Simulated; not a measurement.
# Notes on BaAgBi

```
CELL_PARAMETERS angstrom
5.00720 0.00000 0.00000
-2.50360 4.33636 0.00000
0.00000 0.00000 9.24493
ATOMIC_POSITIONS crystal
Ba 0.00000 0.00000 0.00000
Ba 0.00000 0.00000 0.50000
Ag 0.33330 0.66670 0.25000
Ag 0.66660 0.33330 0.75000
Bi 0.33330 0.66670 0.75000
Bi 0.66660 0.33330 0.25000
```

Method: r2SCAN, no spin polarisation; PAW, plane waves to 500 eV, 8×8×4 Γ-centred mesh, fermi-dirac occupations (width 0.1 eV), atoms fixed.

- Charges: Bader charges in e: Ba +1.33, Ag -0.35, Bi -0.98. In the mean Ba gives up most and Bi takes most.
- Formation energy: -0.80 eV an atom against the elements' usual phases (free molecules for gases, crystals otherwise, with no correction for O₂ or N₂), so it is bound against them; other compounds may still compete. Relaxing would lower it.
- Stress: The pressure is -0.1 GPa (compression positive), so with the atoms held at these fractions the cell is close to zero pressure.
- Electronic structure: It is a semimetal on this mesh, with about 0.029 states/eV a cell as the mean within 0.25 eV of the Fermi level, mostly Bi p (72 %).
- Contacts: Ag–Bi at 2.89 Å: least valence density 0.28 e/Å³ and ELF 0.28 there. Ba–Ag at 3.70 Å: least valence density 0.06 e/Å³ and ELF 0.06 there. Ba–Bi at 3.70 Å: least valence density 0.09 e/Å³ and ELF 0.11 there. These are pseudo-fields; inside the PAW spheres they differ from the all-electron ones.

Origin: a database entry at a rescaled volume.

Run time: the run behind this (6 atoms in its input) took 94 s on one thread (processor not recorded). The program was a development build.
